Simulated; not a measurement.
# Structures of NbRh: which is lowest?

Plane-wave DFT with scalar-relativistic PAW potentials, cutoff 420 eV, Γ-centred meshes chosen by cell and gap, Gaussian smearing with energies taken to zero width. Every cell was relaxed (cell and atoms) in a run of its own, within the symmetry of its start. Functional: PBE.

Relaxed structures (starts from databases or built by putting these elements on another compound's sites):
A. Fm-3m, 2 atoms in the computed cell, a = 5.223 Å; sites (symmetry × multiplicity) Nb m-3m × 4, Rh m-3m × 4; start: built
B. P4/mmm, 2 atoms in the computed cell, a = 2.864 Å, c = 3.869 Å; sites (symmetry × multiplicity) Nb 4/mmm × 1, Rh 4/mmm × 1; start: database
C. Pmma, 4 atoms in the computed cell, a = 4.571 Å, b = 2.836 Å, c = 4.921 Å; sites (symmetry × multiplicity) Nb mm2 × 2, Rh mm2 × 2; start: database
D. R-3m, 2 atoms in the computed cell, a = 2.840 Å, c = 13.727 Å; sites (symmetry × multiplicity) Nb -3m × 3, Rh -3m × 3; start: built

Rank them by energy. Could pressure change the order?

```tsv
structure	group	E − E(lowest) (meV/atom)	V (Å³/atom)	gap on mesh (eV)
B	P4/mmm	0.0	15.87	0.00
C	Pmma	20.6	15.95	0.00
D	R-3m	243	15.98	0.00
A	Fm-3m	530	17.81	0.00
```

B is lowest, 21 meV/atom under C. The lowest is also the densest of these, so pressure wouldn't bring one of the others in at first order. Other structures may lie lower than all of these, and vibrations aren't counted.

Time and hardware: 4 timed runs behind this (PBE cell relaxation; inputs of 2 to 4 atoms) took 39 s to 6.9 min of wall time each, on one thread of AMD EPYC 7R43 (Zen 3). Launch command: `dft run input.yaml --threads 1 --pin off --max-ram 2560MiB --backend cpu --events-out ev --progress --plain --runs-dir out`. The hosts were shared with other jobs. The program was a development build.
